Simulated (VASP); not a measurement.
The system is TiNi.

```
CELL_PARAMETERS angstrom
3.01129 0.00000 0.00000
0.00000 3.01129 0.00000
0.00000 0.00000 3.01129
ATOMIC_POSITIONS crystal
Ti 0.50000 0.50000 0.50000
Ni 0.00000 0.00000 0.00000
```

The cell comes from a database or a generator and needn't be the stable form of this composition.

```yaml
Program: VASP 6.6.1
Task: relaxation of cell and atoms
Functional: PBE
Dispersion: D3(BJ)
Potentials_or_basis: VASP PAW PBE potentials, release 64 (Ti_sv, Ni)
Cutoff: 600 eV
k_mesh: 14 × 14 × 14
Occupations: gaussian, width 0.1 eV
Spin: no spin polarisation
```

At the start: pressure -6.8 GPa; volume 13.65 Å³/atom.

**Question.** Where does the relaxation end?

**Answer.** Over 5 steps the energy falls by 12.9 meV/atom and the volume is 13.08 Å³/atom (-4.2 %); space group Pm-3m (No. 221, to 0.05 Å).

The path:
| step | energy change (eV) | largest force (eV/Å) | pressure (GPa) | volume (Å³) |
| --- | --- | --- | --- | --- |
| 1 | 0.0000 | 0.0000 | -6.83 | 27.31 |
| 2 | 0.0001 | 0.0000 | 7.98 | 25.07 |
| 3 | -0.0257 | 0.0000 | -0.09 | 26.15 |
| 4 | -0.0257 | 0.0000 | 0.09 | 26.13 |
| 5 | -0.0257 | 0.0000 | -0.04 | 26.16 |

Final structure:
```
Ti Ni
1.0
     2.96846    0.00000    0.00000
     0.00000    2.96846    0.00000
     0.00000    0.00000    2.96846
Ti Ni
1 1
Cartesian
  1.4842 1.4842 1.4842
  2.9685 0.0000 0.0000
```

Caveat: pairwise dispersion overbinds metals, which lowers pressure and volume.

The PBE+D3(BJ) cell relaxation behind this (2 atoms in its input) took 71 s on one MPI rank of Intel Xeon 6975P-C (Granite Rapids). Launch command: `mpirun -np 1 vasp_std > vasp.out`. The host was shared with other jobs.
